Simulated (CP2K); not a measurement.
# Co (P-3m1) in CP2K: notebook, part 2 of 2

CP2K 2026.2. Earlier steps stand in the parts before.

**3. Band structure, LDA, collinear spin, ferromagnetic start**

Input file co_bands.inp:

```
&GLOBAL
  PROJECT co_bands
  RUN_TYPE ENERGY_FORCE
  PRINT_LEVEL LOW
&END GLOBAL
&FORCE_EVAL
  METHOD QS
  STRESS_TENSOR ANALYTICAL
  &DFT
    BASIS_SET_FILE_NAME BASIS_MOLOPT_UZH
    POTENTIAL_FILE_NAME GTH_POTENTIALS
    UKS T
    MULTIPLICITY 5
    &MGRID
      CUTOFF 850
      REL_CUTOFF 60
      NGRIDS 4
    &END MGRID
    &QS
      METHOD GPW
      EPS_DEFAULT 1.0E-9
    &END QS
    &KPOINTS
      SCHEME MONKHORST-PACK 12 12 7
      GAMMA_CENTERED T
      SYMMETRY T
      SYMMETRY_BACKEND SPGLIB
    &END KPOINTS
    &SCF
      SCF_GUESS ATOMIC
      EPS_SCF 1.0E-6
      MAX_SCF 150
      ADDED_MOS 16 20
      CHOLESKY OFF
      EPS_EIGVAL 1.0E-7
      &DIAGONALIZATION ON
        ALGORITHM STANDARD
      &END DIAGONALIZATION
      &MIXING ON
        METHOD PULAY_MIXING
        ALPHA 0.4
        BETA 1.5
        NBUFFER 6
      &END MIXING
      &SMEAR ON
        METHOD FERMI_DIRAC
        ELECTRONIC_TEMPERATURE 1160.45
      &END SMEAR
    &END SCF
    &XC
      &XC_FUNCTIONAL
        &LDA_X
        &END LDA_X
        &LDA_C_PW
        &END LDA_C_PW
      &END XC_FUNCTIONAL
    &END XC
    &PRINT
      &KPOINTS ON
      &END KPOINTS
      &MULLIKEN ON
      &END MULLIKEN
      &MO ON
        ENERGIES T
        OCCUPATION_NUMBERS T
        &EACH
          QS_SCF 0
        &END EACH
        ADD_LAST NUMERIC
      &END MO
      &LOWDIN ON
      &END LOWDIN
      &HIRSHFELD ON
        SHAPE_FUNCTION DENSITY
      &END HIRSHFELD
      &BAND_STRUCTURE
        FILE_NAME bands.bs
        ADDED_MOS 2
        &KPOINT_SET
          UNITS B_VECTOR
          NPOINTS 10
          SPECIAL_POINT GAMMA 0.00000000 0.00000000 0.00000000
          SPECIAL_POINT M 0.50000000 0.00000000 0.00000000
          SPECIAL_POINT K 0.33333333 0.33333333 0.00000000
          SPECIAL_POINT GAMMA 0.00000000 0.00000000 0.00000000
          SPECIAL_POINT A 0.00000000 0.00000000 0.50000000
          SPECIAL_POINT L 0.50000000 0.00000000 0.50000000
          SPECIAL_POINT H 0.33333333 0.33333333 0.50000000
          SPECIAL_POINT A 0.00000000 0.00000000 0.50000000
        &END KPOINT_SET
        &KPOINT_SET
          UNITS B_VECTOR
          NPOINTS 10
          SPECIAL_POINT L 0.50000000 0.00000000 0.50000000
          SPECIAL_POINT M 0.50000000 0.00000000 0.00000000
        &END KPOINT_SET
        &KPOINT_SET
          UNITS B_VECTOR
          NPOINTS 10
          SPECIAL_POINT K 0.33333333 0.33333333 0.00000000
          SPECIAL_POINT H 0.33333333 0.33333333 0.50000000
        &END KPOINT_SET
      &END BAND_STRUCTURE
    &END PRINT
  &END DFT
  &SUBSYS
    &CELL
      ABC 2.4873648738 2.4873648738 4.0632895034
      ALPHA_BETA_GAMMA 90.0000000000 90.0000000000 119.9999999999
      PERIODIC XYZ
    &END CELL
    &COORD
      SCALED
      Co  0.3333333333 0.6666666667 0.7401390000
      Co  0.6666666667 0.3333333333 0.2598610000
    &END COORD
    &KIND Co
      BASIS_SET TZVP-MOLOPT-PBE-GTH-q17
      POTENTIAL GTH-PADE-q17
      MAGNETIZATION 2.0
    &END KIND
    &PRINT
      &ATOMIC_COORDINATES ON
      &END ATOMIC_COORDINATES
      &CELL ON
      &END CELL
    &END PRINT
  &END SUBSYS
  &PRINT
    &FORCES ON
    &END FORCES
    &STRESS_TENSOR ON
    &END STRESS_TENSOR
  &END PRINT
&END FORCE_EVAL
```

Potentials or basis: GTH_POTENTIALS Co GTH-PADE-q17; TZVP-MOLOPT-PBE-GTH basis.

Started as:

```sh
$ OMP_NUM_THREADS=1 cp2k.psmp -i co_bands.inp -o co_bands.out
```

co_bands.out:

```text

 CP2K| version string:                                       CP2K version 2026.2
 CP2K| Input file name                                              co_bands.inp

 GLOBAL| Force Environment number                                              1
 GLOBAL| Basis set file name                                    BASIS_MOLOPT_UZH
 GLOBAL| Potential file name                                      GTH_POTENTIALS
 GLOBAL| MM Potential file name                                     MM_POTENTIAL
 GLOBAL| Coordinate file name                                      __STD_INPUT__
 GLOBAL| Method name                                                        CP2K
 GLOBAL| Project name                                                   co_bands
 GLOBAL| Run type                                                   ENERGY_FORCE
 GLOBAL| FFT library                                                       FFTW3
[... 8 lines left out ...]
 GLOBAL| CPU model name                                                  UNKNOWN

 CELL| Volume [angstrom^3]:                                            21.771452
 CELL| Vector a [angstrom]:       2.487     0.000     0.000   |a| =     2.487365
 CELL| Vector b [angstrom]:      -1.244     2.154     0.000   |b| =     2.487365
 CELL| Vector c [angstrom]:       0.000     0.000     4.063   |c| =     4.063290
 CELL| Angle (b,c), alpha [degree]:                                    90.000000
 CELL| Angle (a,c), beta  [degree]:                                    90.000000
 CELL| Angle (a,b), gamma [degree]:                                   120.000000
 CELL| Numerically orthorhombic:                                              NO
 CELL| Periodicity                                                           XYZ

 CELL_REF| Volume [angstrom^3]:                                        21.771452
 CELL_REF| Vector a [angstrom     2.487     0.000     0.000   |a| =     2.487365
 CELL_REF| Vector b [angstrom    -1.244     2.154     0.000   |b| =     2.487365
 CELL_REF| Vector c [angstrom     0.000     0.000     4.063   |c| =     4.063290
 CELL_REF| Angle (b,c), alpha [degree]:                                90.000000
 CELL_REF| Angle (a,c), beta  [degree]:                                90.000000
 CELL_REF| Angle (a,b), gamma [degree]:                               120.000000
 CELL_REF| Numerically orthorhombic:                                          NO
 CELL_REF| Periodicity                                                       XYZ
[... 9 lines left out ...]
 TOTAL NUMBERS AND MAXIMUM NUMBERS

  Total number of            - Atomic kinds:                                   1
                             - Atoms:                                          2
                             - Shell sets:                                     2
                             - Shells:                                        22
                             - Primitive Cartesian functions:                 12
                             - Cartesian basis functions:                     82
                             - Spherical basis functions:                     70

  Maximum angular momentum of- Orbital basis functions:                        3
                             - Local part of the GTH pseudopotential:          2
                             - Non-local part of the GTH pseudopotential:      3

 MODULE QUICKSTEP: ATOMIC COORDINATES IN ANGSTROM

   Atom Kind Element         X             Y             Z       Z(eff)     Mass
      1    1 Co   27     -0.000000      1.436081      3.007399  17.0000  58.9332
      2    1 Co   27      1.243682      0.718040      1.055890  17.0000  58.9332

 SCF PARAMETERS         Density guess:                                    ATOMIC
                        --------------------------------------------------------
                        max_scf:                                             150
                        max_scf_history:                                       0
                        max_diis:                                              4
[... 5 lines left out ...]
                        --------------------------------------------------------
[... 111 lines left out ...]
  Self energy of the core charge distribution:               -459.29799900084959
  Core Hamiltonian energy:                                    128.99414398740117
  Hartree energy:                                              69.12978239050244
  Exchange-correlation energy:                                -29.59135957290621
  Electronic entropic energy:                                  -0.00218352602615
  Fermi energy:                                                 0.48810697971351

  Total energy:                                              -290.76761572300757
  Total energy (extrapolated to T->0):                       -290.76652395999452

 MO| ALPHA EIGENVALUES AND OCCUPATION NUMBERS FOR K POINT 1
 MO|
 MO|  Index      Eigenvalue [a.u.]        Eigenvalue [eV]             Occupation
 MO|      1              -3.000515             -81.648163               1.000000
 MO|      2              -3.000320             -81.642868               1.000000
 MO|      3              -1.657033             -45.090148               1.000000
 MO|      4              -1.656613             -45.078727               1.000000
 MO|      5              -1.651884             -44.950059               1.000000
 MO|      6              -1.651013             -44.926339               1.000000
[... 560 lines left out ...]
 MO|     34               2.096194              57.040335               0.000000
 MO|     35               2.156640              58.685162               0.000000
 MO| Sum:                                                              14.986541
 MO| E(Fermi):            0.488107 a.u.         13.282066 eV

 [... the levels of further k-points ...]

  Integrated spin density:                                          3.3265341099
  Integrated absolute spin density:                                 3.5861392889

 !-----------------------------------------------------------------------------!
                     Mulliken Population Analysis

 #  Atom  Element  Kind  Atomic population (alpha,beta) Net charge  Spin moment
       1     Co       1         9.331635     7.668366    -0.000000     1.663269
       2     Co       1         9.331633     7.668367     0.000000     1.663265
 # Total charge and spin       18.663267    15.336733     0.000000     3.326534

 !-----------------------------------------------------------------------------!

 !-----------------------------------------------------------------------------!
                           Hirshfeld Charges

  #Atom  Element  Kind  Ref Charge     Population       Spin moment  Net charge
      1       Co     1      17.000    9.332   7.668            1.663     -0.000
      2       Co     1      17.000    9.332   7.668            1.663     -0.000

  Total Charge                                                           -0.000
 !-----------------------------------------------------------------------------!

 LOWDIN POPULATION ANALYSIS

 #  Atom  Element  Kind  Atomic population (alpha,beta) Net charge  Spin moment
       1     Co       1         9.331635     7.668365    -0.000000     1.663269
       2     Co       1         9.331632     7.668367     0.000000     1.663265
 # Total charge and spin       18.663267    15.336733     0.000000     3.326534

 KPOINTS| Band Structure Calculation
 KPOINTS| Number of k-point sets                                               3
 KPOINTS| Number of added MOs/bands                                            2
 KPOINTS| Number of k-points in set    1                                      71
 KPOINTS| In units of b-vector [2pi/Bohr]
 KPOINTS| Special point     1       GAMMA     0.000000     0.000000     0.000000
 KPOINTS| Special point     2           M     0.500000     0.000000     0.000000
 KPOINTS| Special point     3           K     0.333333     0.333333     0.000000
 KPOINTS| Special point     4       GAMMA     0.000000     0.000000     0.000000
 KPOINTS| Special point     5           A     0.000000     0.000000     0.500000
 KPOINTS| Special point     6           L     0.500000     0.000000     0.500000
 KPOINTS| Special point     7           H     0.333333     0.333333     0.500000
 KPOINTS| Special point     8           A     0.000000     0.000000     0.500000
 KPOINTS| Number of k-points in set    2                                      11
 KPOINTS| In units of b-vector [2pi/Bohr]
 KPOINTS| Special point     1           L     0.500000     0.000000     0.500000
 KPOINTS| Special point     2           M     0.500000     0.000000     0.000000
 KPOINTS| Number of k-points in set    3                                      11
 KPOINTS| In units of b-vector [2pi/Bohr]
 KPOINTS| Special point     1           K     0.333333     0.333333     0.000000
 KPOINTS| Special point     2           H     0.333333     0.333333     0.500000

 ENERGY| Total FORCE_EVAL ( QS ) energy [hartree]           -290.767575939619690

 FORCES| Atomic forces [hartree/bohr]
 FORCES|   Atom     x               y               z               |f|
 FORCES|      1  3.51121966E-08 -2.03056565E-08  8.41542595E-03   8.41542595E-03
 FORCES|      2 -3.51123220E-08  2.03056250E-08 -8.41542592E-03   8.41542592E-03
 FORCES| Sum    -1.25408977E-13 -3.15351223E-14  2.80714063E-11
 FORCES| Total atomic force                                       2.80717042E-11

 STRESS| Analytical stress tensor [bar]
 STRESS|                        x                   y                   z
 STRESS|      x       -1.69665169695E+05  -2.81399001194E-01   7.57988710354E-04
 STRESS|      y       -2.81399001194E-01  -1.69665494935E+05   3.80601667680E-04
 STRESS|      z        7.57988710354E-04   3.80601667680E-04  -1.90310852276E+05
 STRESS| 1/3 Trace                                            -1.76547172302E+05
 STRESS| Determinant                                          -5.47835004262E+15

 STRESS| Eigenvectors and eigenvalues of the analytical stress tensor [bar]
 STRESS|                        1                   2                   3
 STRESS| Eigenvalues  -1.90310852276E+05  -1.69665657324E+05  -1.69665007306E+05
 STRESS|      x          -0.000000036714      0.499821972838      0.866128163419
 STRESS|      y          -0.000000018436      0.866128163419     -0.499821972838
 STRESS|      z           1.000000000000      0.000000034318      0.000000022585
```

Results:

```
Free energy     : -7912.1881 eV
Pressure        : -17.7 GPa
Largest force   : 0.433 eV/Å
Net moment      : 3.33 μB per cell
Absolute moment : 3.59 μB per cell
Site moments    : Co +1.66 μB
```

Forces in eV/Å, atoms in the order of the input:
```
Co   0.000  0.000  0.433
Co   0.000  0.000 -0.433
```

Caveat: the basis of atomic orbitals isn't converged, which shifts pressures, moduli and gaps.
